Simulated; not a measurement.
Input and command of a calculation (plane waves; scalar-relativistic PAW potentials unless the input names others):

```yaml
crystal:
  lattice:
    - [4.72500306, 0.0, 0.0]
    - [0.0, 4.72500306, 0.0]
    - [0.0, 0.0, 4.72500306]
  atoms:
    - { symbol: Mn, position: [0.6372174463, 0.1372174463, 0.3627825537], spin: 2.31 }
    - { symbol: Mn, position: [0.1372174463, 0.3627825537, 0.6372174463], spin: 2.31 }
    - { symbol: Mn, position: [0.3627825537, 0.6372174463, 0.1372174463], spin: 2.31 }
    - { symbol: Mn, position: [0.8627825537, 0.8627825537, 0.8627825537], spin: 2.31 }
    - { symbol: Ge, position: [0.3432124282, 0.8432124282, 0.6567875718] }
    - { symbol: Ge, position: [0.8432124282, 0.6567875718, 0.3432124282] }
    - { symbol: Ge, position: [0.6567875718, 0.3432124282, 0.8432124282] }
    - { symbol: Ge, position: [0.1567875718, 0.1567875718, 0.1567875718] }
basis:
  ecutwfc: 420
kpoints:
  mp_grid: { grid: [8, 8, 8] }
hamiltonian:
  xc: pbe
  hubbard: { sites: [{ species: Mn, l: d, u_eff: 40.0 }] }
scf:
  occupations: { method: gaussian, width: 0.1 }
  max_iter: 50
output:
  forces: true
  eigenvalues: true
  stress: true
magnetization:
  spin_polarized: true
```

```bash
dft run input.yaml --threads 2 --pin off --max-ram 5120MiB --backend cpu --events-out ev --progress --plain --runs-dir out
```

Abridged log:
```
Basis set: ecut = 420 eV, 2103 PW (Γ), exchange–correlation on 64×64×64 points (8 copies of the dense FFT grid, shifted against one another)
Bands: 76, of which v1, the nominal top of the filled ones, is band 58 counted from 1 (57 counted from 0)
Symmetry: 12 space group operations
k-points: 45 of 512 (time reversal used)
SCF iter   1: F=—  HF=-32684.674438 eV  |F-HF|=—  |Δ(HF+E_count)|=         —  Δρ=1.83e-1 (↑1.75e-1 ↓1.83e-1) dr2=1.09e0  dr2_m=3.08e1  M=18.502 μB ∫|m|=19.236 μB  β_m=1.00  ethr=9.31e-4  ⟨swp⟩=1.5  Hψ=29762  notcnv=0
spin=Collinear: Kerker preconditioning applied to the charge; magnetization (m = ρ↑ − ρ↓) channel mixes plain (no charge-response kernel on spin).
SCF iter   2: F=—  HF=-32708.734379 eV  |F-HF|=—  |Δ(HF+E_count)|=    2.41e1  Δρ=1.61e-2 (↑1.10e-2 ↓1.61e-2) dr2=7.88e-1  dr2_m=3.75e-2  M=18.942 μB ∫|m|=20.012 μB  β_m=1.00  ethr=9.31e-4  ⟨swp⟩=3.7  Hψ=19515  notcnv=0  defer=524
SCF iter   3: F=—  HF=-32726.566141 eV  |F-HF|=—  |Δ(HF+E_count)|=    1.78e1  Δρ=4.84e-3 (↑4.26e-3 ↓4.84e-3) dr2=8.66e-2  dr2_m=8.84e-3  M=19.192 μB ∫|m|=20.271 μB  β_m=1.00  ethr=6.79e-4  ⟨swp⟩=3.9  Hψ=16255  notcnv=0  defer=619
SCF iter   4: F=—  HF=-32735.800160 eV  |F-HF|=—  |Δ(HF+E_count)|=    9.23e0  Δρ=3.94e-3 (↑3.94e-3 ↓2.43e-3) dr2=2.27e-2  dr2_m=4.65e-3  M=19.372 μB ∫|m|=20.380 μB  β_m=1.00  ethr=7.46e-5  ⟨swp⟩=3.4  Hψ=14201  notcnv=0  defer=618
SCF iter   5: F=—  HF=-32740.520324 eV  |F-HF|=—  |Δ(HF+E_count)|=    4.72e0  Δρ=4.00e-3 (↑4.00e-3 ↓1.43e-3) dr2=1.77e-2  dr2_m=3.18e-3  M=19.519 μB ∫|m|=20.421 μB  β_m=1.00  ethr=1.95e-5  ⟨swp⟩=3.5  Hψ=14440  notcnv=0  defer=592
SCF iter   6: F=—  HF=-32742.898936 eV  |F-HF|=—  |Δ(HF+E_count)|=    2.38e0  Δρ=2.47e-3 (↑2.47e-3 ↓1.06e-3) dr2=8.18e-3  dr2_m=1.13e-3  M=19.619 μB ∫|m|=20.445 μB  β_m=0.30  ethr=1.53e-5  ⟨swp⟩=3.6  Hψ=13327  notcnv=0  defer=560
Mixer restart at iter 6: flushing history
spin-set hold released at iteration 6 (site moments contracting): the magnetisation degrees of freedom join the quasi-Newton model from the next iteration; the mixer history was flushed
SCF iter   7: F=—  HF=-32744.108493 eV  |F-HF|=—  |Δ(HF+E_count)|=    1.21e0  Δρ=2.55e-3 (↑2.55e-3 ↓1.02e-3) dr2=7.49e-3  dr2_m=1.55e-3  M=19.669 μB ∫|m|=20.461 μB  β_m=0.65  ethr=7.05e-6  ⟨swp⟩=3.1  Hψ=12936  notcnv=0  defer=542
SCF iter   8: F=—  HF=-32745.310299 eV  |F-HF|=—  |Δ(HF+E_count)|=    1.20e0  Δρ=6.58e-4 (↑6.56e-4 ↓6.58e-4) dr2=1.12e-3  dr2_m=1.23e-4  M=19.778 μB ∫|m|=20.499 μB  β_m=0.76  ethr=6.46e-6  ⟨swp⟩=3.4  Hψ=14731  notcnv=0  defer=533
SCF iter   9: F=—  HF=-32745.310307 eV  |F-HF|=—  |Δ(HF+E_count)|=   7.81e-6  Δρ=3.11e-4 (↑2.58e-4 ↓3.11e-4) dr2=2.94e-4  dr2_m=1.06e-5  M=19.784 μB ∫|m|=20.501 μB  β_m=0.88  ethr=9.67e-7  ⟨swp⟩=2.7  Hψ=9274  notcnv=0  defer=521
SCF iter  10: F=—  HF=-32745.310315 eV  |F-HF|=—  |Δ(HF+E_count)|=   7.98e-6  Δρ=1.16e-4 (↑1.16e-4 ↓7.05e-5) dr2=2.51e-5  dr2_m=1.85e-6  M=19.788 μB ∫|m|=20.503 μB  β_m=0.94  ethr=2.53e-7  ⟨swp⟩=2.4  Hψ=11867  notcnv=0  defer=520
SCF iter  11: F=—  HF=-32745.310311 eV  |F-HF|=—  |Δ(HF+E_count)|=   3.06e-6  Δρ=3.34e-5 (↑3.34e-5 ↓2.53e-5) dr2=2.58e-6  dr2_m=2.49e-7  M=19.788 μB ∫|m|=20.504 μB  β_m=0.87  ethr=2.16e-8  ⟨swp⟩=2.7  Hψ=12171  notcnv=0  defer=520
SCF iter  12: F=—  HF=-32745.310310 eV  |F-HF|=—  |Δ(HF+E_count)|=   1.50e-6  Δρ=1.22e-5 (↑1.17e-5 ↓1.22e-5) dr2=5.59e-7  dr2_m=2.32e-8  M=19.788 μB ∫|m|=20.504 μB  β_m=0.91  ethr=2.22e-9  ⟨swp⟩=2.6  Hψ=11601  notcnv=0  defer=520
SCF iter  13: F=—  HF=-32745.310310 eV  |F-HF|=—  |Δ(HF+E_count)|=   6.29e-8  Δρ=5.54e-6 (↑4.56e-6 ↓5.54e-6) dr2=8.99e-8  dr2_m=7.57e-10  M=19.788 μB ∫|m|=20.504 μB  β_m=0.80  ethr=8.62e-11  ⟨swp⟩=14.5  Hψ=46457  notcnv=0
SCF iter  14: F=-32745.310310 eV  HF=-32745.310310 eV  |F-HF|=7.28e-10  |Δ(HF+E_count)|=   1.09e-7  Δρ=1.59e-6 (↑1.05e-6 ↓1.59e-6) dr2=4.77e-9  dr2_m=4.37e-10  M=19.788 μB ∫|m|=20.504 μB  ethr=7.75e-11  ⟨swp⟩=4.4  Hψ=19746  notcnv=0
SCF 1 converged in 14 iterations: F = -32745.310310 eV  dr2 = 4.77e-9
SCF converged after 14 iterations
Magnetization: 19.7885 μB (67.8942 up, 48.1058 down)
Absolute magnetization: 20.5036 μB (∫|ρ↑−ρ↓|, with the PAW one-centre terms)
Spin contamination: 0.3010 ħ² per cell (⟨S²⟩ above its minimum at these occupations)
Per-site moments (μB) at R_I (Å): [(4.58049701, 0.99252491), (4.58049701, 0.99252491), (4.58049701, 0.99252491), (4.58049701, 0.99252491), (-0.05963792, 0.99252491), (-0.05963792, 0.99252491), (-0.05963792, 0.99252491), (-0.05963792, 0.99252491)]
Free energy (F): -32745.310310 eV
Harris-Foulkes:  -32745.310310 eV  (|F-HF|=7.28e-10)
Internal energy: -32745.297502 eV  (E = F + TS)
E sigma→0 (E₀):  -32745.303906 eV
Entropy (-TS):   -0.012808 eV (-1.601 meV/atom)
Fermi energy:    19.130206 eV
--- Forces (eV/Å), atoms counted from 1 ---
  atom   1  Mn     1.32786896     1.32786896    -1.32786896
  atom   2  Mn     1.32786896    -1.32786896     1.32786896
  atom   3  Mn    -1.32786896     1.32786896     1.32786896
  atom   4  Mn    -1.32786896    -1.32786896    -1.32786896
  atom   5  Ge     0.46095122     0.46095122    -0.46095122
  atom   6  Ge     0.46095122    -0.46095122     0.46095122
  atom   7  Ge    -0.46095122     0.46095122     0.46095122
  atom   8  Ge    -0.46095122    -0.46095122    -0.46095122
--- Stress (GPa, compression-positive) ---
      105.886260       0.000000       0.000000
        0.000000     105.886260       0.000000
        0.000000       0.000000     105.886260
  P = ⅓ Tr σ = 105.8863 GPa (1058.863 kbar)
Occupation matrices written to <dir>
```

**Question.** Find the fault.

**Answer.** The fault is an enormous or negative U (hamiltonian.hubbard: not typed → {"sites": [{"species": "Mn", "l": "d", "u_eff": 40.0}]}, the first being the value of the sound run). Setting it back cures it. The run converged all the same, with an energy at zero smearing 3.9 eV/atom above the reference's (the Hamiltonian itself differs), pressure 105.89 GPa, largest force 2.300 eV/Å, no gap on the mesh, so convergence alone doesn't show that an input is right. A reference run on usual settings, whose relaxation ended at this geometry, converged, and the end of its own relaxation has pressure 3.04 GPa, largest force 0.000 eV/Å, no gap on the mesh (its cell was held, or driven to that pressure on purpose).

Time: 97 s on 2 threads of Arm Neoverse V1, on a shared host, peak memory 0.86 GiB.